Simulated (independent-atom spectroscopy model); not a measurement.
Peak areas are calculated for a homogeneous solid (computed cross sections, dipole angular factors, TPP-2M paths, tabulated binding energies of the elements, no chemical shifts). The TPP-2M gap parameter is set to 0, which shortens the paths if the solid is an insulator. Listed are full shells bound by more than 14 eV, with kinetic energy above 150 eV and area above 1 % of the strongest (a doublet is listed only if both partners pass the cuts on binding and kinetic energy, and then whole if its stronger partner passes 1 %); Auger lines and the 2s levels of N, O and F are left out, and shallow levels are bands in real solids. Conditions: photon energy 1486.7 eV, 45° between source and analyser; density 5.778 g/cm³.

Q: Which composition gives this spectrum?

```tsv
binding energy (eV)	relative intensity
18.0	1.2
20.1	3.6
21.6	1.9
23.8	13.2
26.9	9.4
38.9	1.9
92.6	10.0
119.0	3.7
134.2	21.4
136.0	14.7
157.0	100.0
159.3	3.6
162.3	78.4
200.0	10.3
202.0	5.3
270.0	27.2
270.0	10.0
280.3	14.0
358.7	10.5
440.1	80.1
464.0	54.6
532.0	28.3
678.8	31.8
805.2	9.0
939.0	6.8
```

In this model the signal per atom, relative to the largest, is 0.103 for the peak at 200.0, 0.272 for the peak at 270.0, 1.00 for the peak at 157.0, 0.142 for the peak at 532.0.

A. Sr₂Bi₂ClO
B. SrBiClO₂
C. Sr₂Bi₃Cl₃O
D. SrBi₃Cl₃O₄

A: B. Assignments: 18.0 Cl 3s, 20.1 Sr 4p3/2, 21.6 Sr 4p1/2, 23.8 Bi 5d5/2, 26.9 Bi 5d3/2, 38.9 Sr 4s, 92.6 Bi 5p3/2, 119.0 Bi 5p1/2, 134.2 Sr 3d5/2, 136.0 Sr 3d3/2, 157.0 Bi 4f7/2, 159.3 Bi 5s, 162.3 Bi 4f5/2, 200.0 Cl 2p3/2, 202.0 Cl 2p1/2, 270.0 Sr 3p3/2, 270.0 Cl 2s, 280.3 Sr 3p1/2, 358.7 Sr 3s, 440.1 Bi 4d5/2, 464.0 Bi 4d3/2, 532.0 O 1s, 678.8 Bi 4p3/2, 805.2 Bi 4p1/2, 939.0 Bi 4s. Intensity over signal per atom gives Cl 10.3/0.103 ≈ 100, Sr 27.2/0.272 ≈ 100, Bi 100.0/1.00 ≈ 100, O 28.3/0.142 ≈ 200, in the ratio 1 : 1 : 1 : 2.
